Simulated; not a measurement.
The following input was run with an electronic-structure code.

```yaml
crystal:
  lattice:
    - [4.43973144, 0.0, 0.0]
    - [0.0, 4.43973144, 0.0]
    - [0.0, 0.0, 4.43973144]
  atoms:
    - { symbol: Cs, position: [0.5, 0.5, 0.5] }
    - { symbol: Au, position: [0.0, 0.0, 0.0] }
basis:
  ecutwfc: 500
kpoints:
  mp_grid: { grid: [6, 6, 6] }
hamiltonian:
  xc: r2scan
scf:
  occupations: { method: gaussian, width: 0.02 }
output:
  forces: true
  stress: true
  eigenvalues: true
  populations: true
```

Command:
```bash
dft run input.yaml --threads 1 --pin off --max-ram 1331MiB --backend cpu --events-out ev --progress --plain --runs-dir out
```

All numbers below come from DFT r2SCAN, scalar-relativistic, plane waves, PAW.

From the run's log, abridged:

```
Pseudopotentials: kind: paw
Pseudopotential: Cs, paw, valence charge 9, recommended cutoff 500 eV (meta_gga)
Pseudopotential: Au, paw, valence charge 19, recommended cutoff 500 eV (meta_gga)
Functional definition: r2SCAN
Crystal: 2 atoms, lattice volume = 87.513 Å³
Basis set: ecut = 500 eV, 2205 PW (Γ), exchange–correlation on 144×144×144 points (64 copies of the dense FFT grid, shifted against one another)
Bands: 18, of which v1, the nominal top of the filled ones, is band 14 counted from 1 (13 counted from 0)
Symmetry: 48 space group operations
Space group: Pm-3m (ITA 221), of the structure as read, at distance tolerance 4.4e-5 Å
k-points: 20 of 216
Initial density: superposition of atomic densities (neutral atoms: chi_scale 0, normalization atom), corrected by the library's trained network
Initial wavefunctions: pseudopotential atomic-orbital guess
Functional: x = r2scan, c = r2scan; τ floored in thin density (d = 2e-4 eV/Å³)
SCF iter   1: F=—  HF=-18850.107922 eV  |F-HF|=—  |Δ(HF+E_count)|=         —  Δρ=7.12e-3  dr2=6.78e-2  dr2_τ=2.17e-2  ethr=1.77e-3  ⟨swp⟩=6.3  Hψ=1934  notcnv=0
SCF iter   2: F=—  HF=-18850.112644 eV  |F-HF|=—  |Δ(HF+E_count)|=   4.72e-3  Δρ=2.16e-3  dr2=4.37e-3  dr2_τ=2.12e-3  ethr=2.42e-4  ⟨swp⟩=2.2  Hψ=715  notcnv=0
SCF iter   3: F=—  HF=-18850.112286 eV  |F-HF|=—  |Δ(HF+E_count)|=   3.57e-4  Δρ=9.59e-4  dr2=8.09e-4  dr2_τ=8.23e-5  ethr=1.56e-5  ⟨swp⟩=2.3  Hψ=606  notcnv=0
SCF iter   4: F=—  HF=-18850.112170 eV  |F-HF|=—  |Δ(HF+E_count)|=   1.16e-4  Δρ=1.75e-4  dr2=3.63e-5  dr2_τ=2.37e-6  ethr=2.89e-6  ⟨swp⟩=2.0  Hψ=713  notcnv=0
SCF iter   5: F=—  HF=-18850.112175 eV  |F-HF|=—  |Δ(HF+E_count)|=   5.19e-6  Δρ=5.29e-5  dr2=2.78e-6  dr2_τ=2.12e-7  ethr=1.30e-7  ⟨swp⟩=2.2  Hψ=570  notcnv=0
SCF iter   6: F=-18850.112177 eV  HF=-18850.112177 eV  |F-HF|=4.50e-8  |Δ(HF+E_count)|=   1.31e-6  Δρ=9.77e-6  dr2=9.96e-8  dr2_τ=1.47e-8  ethr=3.57e-10  ⟨swp⟩=5.1  Hψ=1961  notcnv=0
SCF 1 converged in 6 iterations: F = -18850.112177 eV  dr2 = 9.96e-8
SCF converged after 6 iterations
Free energy (F): -18850.112177 eV
Harris-Foulkes:  -18850.112177 eV  (|F-HF|=4.50e-8)
Internal energy: -18850.112177 eV  (E = F + TS)
E sigma→0 (E₀):  -18850.112177 eV
Fermi energy:    6.271594 eV
--- Per-component energies (eV) ---
  E_band       = -511.119030
  E_kinetic    = 750.780593
  E_local      = -3489.403440  (includes V_loc(G=0)·N_el)
  E_nonlocal   = 103.810333
  E_hartree    = 1469.018565
  E_xc         = -380.550469
  E_vxc        = -446.021957  (∫ρ·V_xc dr)
  E_paw        = -14825.151613  (= ΣΔE_a)
  E_vpaw       = -397.364266  (= ΣTr[D̂ρ^β])
  E_aug_tail   = 0.000690  (compensation charges beyond the density's cutoff)
  E_vtau       = 29.026932  (kinetic-family band-sum trace: ∫τ·v_τ [+ j·A + Jᵃ·Aᵃ] dr)
  E_ewald      = -2478.490392
  E_core_change = -0.126444  (= ΣΔE_core)
  E_smearing   =  0.000000  (= −TS)
--- Forces (eV/Å), atoms counted from 1 ---
  atom   1  Cs     0.00000000     0.00000000     0.00000000
  atom   2  Au     0.00000000     0.00000000     0.00000000
--- Stress (GPa, compression-positive) ---
       -1.188320       0.000000       0.000000
        0.000000      -1.188320       0.000000
        0.000000       0.000000      -1.188320
  P = ⅓ Tr σ = -1.1883 GPa (-11.883 kbar)
--- Band table (eV; the first three rows and the last of 20) ---
  k-point 0: bands = ["-99.7603", "-50.6307", "-50.6307", "-50.6307", "-16.6616", "-2.9303", "-2.9303", "-2.9303", "2.9139", "3.3188", "3.3188", "3.6253", "3.6253", "3.6253", "9.9307", "9.9307", "12.0814", "12.0814"]
  k-point 1: bands = ["-99.7603", "-50.6307", "-50.6307", "-50.6307", "-16.6533", "-3.0828", "-2.9212", "-2.9212", "3.2093", "3.3353", "3.4060", "3.6229", "3.6229", "3.6309", "9.5206", "9.9470", "11.4607", "11.4607"]
  k-point 2: bands = ["-99.7603", "-50.6309", "-50.6307", "-50.6307", "-16.6365", "-3.3617", "-2.9028", "-2.9028", "3.3688", "3.5021", "3.6196", "3.6196", "3.6423", "4.0238", "7.9618", "9.9826", "10.6934", "10.6934"]
  k-point 19: bands = ["-99.7603", "-50.6309", "-50.6309", "-50.6309", "-16.5666", "-3.2971", "-3.2971", "-3.2971", "3.5958", "3.5958", "3.5958", "3.8090", "3.8090", "5.5411", "7.7042", "7.7042", "7.7042", "14.4184"]
--- Löwdin populations: 2 sites ---
  site symbol q [e]
     0     Cs      8.3079
     1     Au     19.6255
  spilling = 0.002378 (of n_electrons = 28.000000)
```

The run converged.

Spin–orbit coupling is left out, which can shift energies with elements as heavy as these.

Cost: the r2SCAN single point behind this (2 atoms in its input) took 6.4 s of wall time on one thread (processor not recorded). The program was a development build.
